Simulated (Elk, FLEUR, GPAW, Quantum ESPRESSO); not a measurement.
## Au: energy against volume and a worked fit

It takes space group Fm-3m (No. 225, cubic). The conventional cell has a = 4.070 Å, b = 4.070 Å, c = 4.070 Å, α = 90.00°, β = 90.00°, γ = 90.00°. Au (site symmetry m-3m) is surrounded by 12 Au at 2.88 Å.

The cell was scaled at fixed shape and fractions and run with GPAW, the program's PAW data sets (release 1.2.1) made for this functional, cutoff 600 eV; LDA, k mesh 11 × 11 × 11 on the cell of 1 atom, fermi-dirac occupations of 0.05 eV, no spin polarisation, no spin-orbit coupling. Energies are those that the program minimises, any entropy of the smearing included. For a metal such a mesh isn't converged to the digits shown.

| V (Å³/atom) | energy over the lowest row (meV/atom) |
| --- | --- |
| 15.8435 | 44.83 |
| 16.1806 | ? |
| 16.5177 | 5.12 |
| 16.8548 | 0.00 |
| 17.1919 | 3.09 |
| 17.5290 | 13.35 |
| 17.8661 | 29.84 |

Problem. Fit the third-order Birch-Murnaghan form, give V0, B0 and B′, and predict the energy left open.

Solution. With y = (V0/V)^(2/3), E = E0 + (9 V0 B0/16) [(y - 1)³ B′ + (y - 1)² (6 - 4y)]. Least squares through the rows shown give V0 = 16.8891 Å³/atom, E0 = -0.04 meV, B0 = 192.3 GPa (1 eV/Å³ = 160.218 GPa) and B′ = 5.76, with a largest miss of 0.01 meV. At V = 16.1806 the form with these constants gives 19.60 meV; the run gave 19.61 meV an atom. Other set-ups at this level, from all their volumes (Å³/atom, GPa): Elk, all-electron APW+lo, large basis: V0 16.577, B0 193.7; FLEUR, all-electron, FLAPW: V0 16.576, B0 194.7; GPAW, PAW data sets generated for this functional: V0 16.889, B0 192.3; Quantum ESPRESSO, GBRV 1.5 LDA: V0 16.552, B0 196.2. Measured volume: 16.96 Å³/atom at 298.15 K (a printed reference work), so the fit lies -0.4 % from it. The runs are for a static lattice.

Wall times, where recorded: LDA equation of state in Quantum ESPRESSO, 78 s on one thread of AMD EPYC 7R43 (Zen 3). The hosts were shared with other jobs, which can slow a run. Quantum ESPRESSO was version 7.5.
